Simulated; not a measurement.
## Notes on KCuO2

```
Cu K O
1.0
     2.20531    5.89713    0.00000
     2.20531   -5.89713    0.00000
     0.00000    0.00000   -5.46111
Cu K O
2 2 4
Direct
  0.00590 0.99410 0.75000
  0.99410 0.00590 0.25000
  0.30050 0.69950 0.75000
  0.69950 0.30050 0.25000
  0.10490 0.89510 0.00000
  0.89510 0.10490 0.50000
  0.89510 0.10490 0.00000
  0.10490 0.89510 0.50000
```

The numbers come from plane-wave PAW DFT: r2SCAN, collinear spin, 500 eV, 4×4×4 Γ-centred k points, fermi-dirac occupations (width 0.1 eV). Nothing was relaxed.

The state carries no moments; the state need not be the lowest.

**Charges.** Bader charges in e: K +0.86, Cu +1.21, O -1.04. In the mean Cu gives up most and O takes most.
**Contacts.** Cu–O at 1.80 Å: least valence density 0.98 e/Å³ and ELF 0.32 there. K–O at 2.68 Å: least valence density 0.12 e/Å³ and ELF 0.03 there, a closed-shell (ionic or weak) contact. These are pseudo-fields; inside the PAW spheres they differ from the all-electron ones.
**Stress.** The pressure is -2.6 GPa (compression positive), so with the atoms held at these fractions the cell would first shrink; the forces are large, so a full relaxation may end otherwise. The principal stresses -3.6, -3.4, -0.7 GPa differ, so its shape would change too.
**Electronic structure.** The gap is 1.15 eV, indirect or between spins (the least direct gap found is 1.52 eV). A semilocal functional usually gives too small a gap.
**Forces.** The largest is on Cu1 (and as large on other atoms): 1.67 eV/Å, components (0.00, -1.67, 0.00). It makes 131° with the line to a nearest neighbour, O5 at 1.80 Å.

Origin: a database entry at a rescaled volume. Caveats: the input typed no starting moments; atoms or cell far from equilibrium.

Cost: the run behind this (8 atoms in its input) needed 2 min on one thread (processor not recorded). The program was a development build.
